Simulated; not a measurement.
# La4CuSi15Rh5: what a change of scf.mixing.preconditioner, basis.ecutwfc does

All numbers are calculated (r2SCAN, no spin polarisation, no spin-orbit coupling; PAW set soft_2, 500 eV, k-mesh 3×3×3), not measured. These are the settings of the reference run.

Cell:

```
cell
1.0
    -6.4101   -2.1367   -4.9285
     2.1367   -6.4101    4.9285
    -2.1367    6.4101    4.9285
Cu La Rh Si
1 4 5 15
Direct
  0.4010 0.9333 0.7306
  0.1987 0.3928 0.7909
  0.9998 0.9924 0.9922
  0.6015 0.1938 0.3926
  0.8006 0.5943 0.1914
  0.4002 0.4471 0.2456
  0.2026 0.0487 0.4496
  0.0025 0.6510 0.6473
  0.5980 0.8488 0.0447
  0.7974 0.2462 0.8469
  0.4002 0.2055 0.0039
  0.2063 0.8027 0.2178
  0.0168 0.4195 0.4118
  0.5940 0.6134 0.7949
  0.7833 0.9964 0.6010
  0.4996 0.7581 0.2589
  0.3008 0.3610 0.4570
  0.0960 0.9552 0.6520
  0.7056 0.1583 0.0589
  0.9002 0.5542 0.8528
  0.6978 0.6587 0.5565
  0.5023 0.2607 0.7535
  0.2985 0.8534 0.9562
  0.9003 0.0542 0.3527
  0.1025 0.4603 0.1593
```

The reference run of this cell is solved again as a single point with these keys changed:

| key | reference run | changed run |
| --- | --- | --- |
| scf.mixing.preconditioner | not typed | kerker_dos |
| basis.ecutwfc | 500 | 700 eV |

Does this change matter?



| quantity | reference run | changed run |
| --- | --- | --- |
| energy, changed less reference (meV an atom) | 0 | -0.9 |
| largest force (eV/Å) | 0.02 | 0.02 |
| gap on the mesh (eV) | 0.04 | 0.04 |

The results hardly move, so these settings together matter little here. It took 13 iterations from the trained starting density.

Caveats: a single point, atoms not relaxed again.

Time and hardware: 4 timed runs behind this (inputs of 5 to 25 atoms) needed 10 s to 6.6 min of wall time each, on 8 threads of Arm Neoverse V2. For example: r2SCAN single point (25 atoms), 10 s; r2SCAN cell relaxation (5 atoms), 34 s; r2SCAN relaxation (25 atoms), 6.6 min. Launch command: `dft run input.yaml --threads 8 --pin off --max-ram 14336MiB --backend cpu --events-out ev --progress --plain --runs-dir out`. Each time covers all that its run computed. The hosts were shared, so the times are rough. The program was a development build.
